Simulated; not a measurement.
# Sensitivity of the gradients in Al2P3H3O9 to the input

Cell: a refined structure from the COD, ions relaxed with PBE at fixed cell.

```cif
data_Al2P3H3O9
_symmetry_space_group_name_H-M 'P6_3/m'
_symmetry_Int_Tables_number 176
_cell_length_a 7.8762
_cell_length_b 7.8762
_cell_length_c 7.1237
_cell_angle_alpha 90.000
_cell_angle_beta 90.000
_cell_angle_gamma 120.000
loop_
_atom_site_label
_atom_site_type_symbol
_atom_site_symmetry_multiplicity
_atom_site_Wyckoff_symbol
_atom_site_fract_x
_atom_site_fract_y
_atom_site_fract_z
Al Al 4 f 0.3333 0.6667 0.0549
H H 6 h 0.0174 0.8436 0.2500
P P 6 h 0.9498 0.6416 0.2500
O17 O 6 h 0.1350 0.6172 0.2500
O23 O 12 i 0.8324 0.5603 0.0700
```

One atom of each set is listed.

Reference run. The numbers come from a DFT calculation (PBE, plane waves and PAW, scalar-relativistic, 420 eV cutoff, Γ-centred 3×3×3 k-points, Fermi–Dirac smearing 0.02 eV).

**Question.** The input is changed as follows: `total_charge`: not typed → 4; `scf.max_iter`: not typed → 75. What happens to V_zz (10²¹ V/m²) and η?

**Answer.** 

| site | V_zz reference | η reference | V_zz changed | η changed |
| --- | --- | --- | --- | --- |
| Al | 0.27 | 0.00 | 0.20 | 0.00 |
| H | 1.74 | 0.01 | 1.74 | 0.02 |
| P | -3.24 | 0.45 | -4.54 | 0.34 |
| O17 | 9.81 | 0.52 | 7.57 | 0.60 |
| O23 | 9.94 | 0.23 | 7.20 | 0.66 |

The largest change of V_zz is on O23, from 9.94 to 7.20. In per cent, |V_zz| changes by +40 on P, -28 to -23 on O (all sites that start above 2). On O23 V_xx and V_yy change places (or their axes turn by over 50°), so the two values of η hide a larger change. The changed cell holds a charge of +4 on a uniform background, so it isn't the neutral crystal. At these positions, which the reference run relaxed to, the changed run has forces up to 1.0 eV/Å, so its atoms aren't at their own equilibrium. The gap no longer holds the Fermi energy in the changed run, so its gradients also hang on the k-mesh and the smearing. The changed input holds a charge that the system can't hold, so its numbers aren't properties of the crystal.

On the reference run: The entry's hydrogen positions were far off; the other atoms hardly move on relaxation.

Cost: of two timed runs behind this (inputs of 34 atoms), the shorter took 21 s of wall time and the longer 1.9 min, on one thread of Intel Xeon 6975P-C (Granite Rapids). Launch command: `dft run input.yaml --threads 1 --pin off --max-ram 2560MiB --backend cpu --events-out ev --progress --plain --runs-dir out`. The hosts were shared, so the times are rough. The program was a development build.
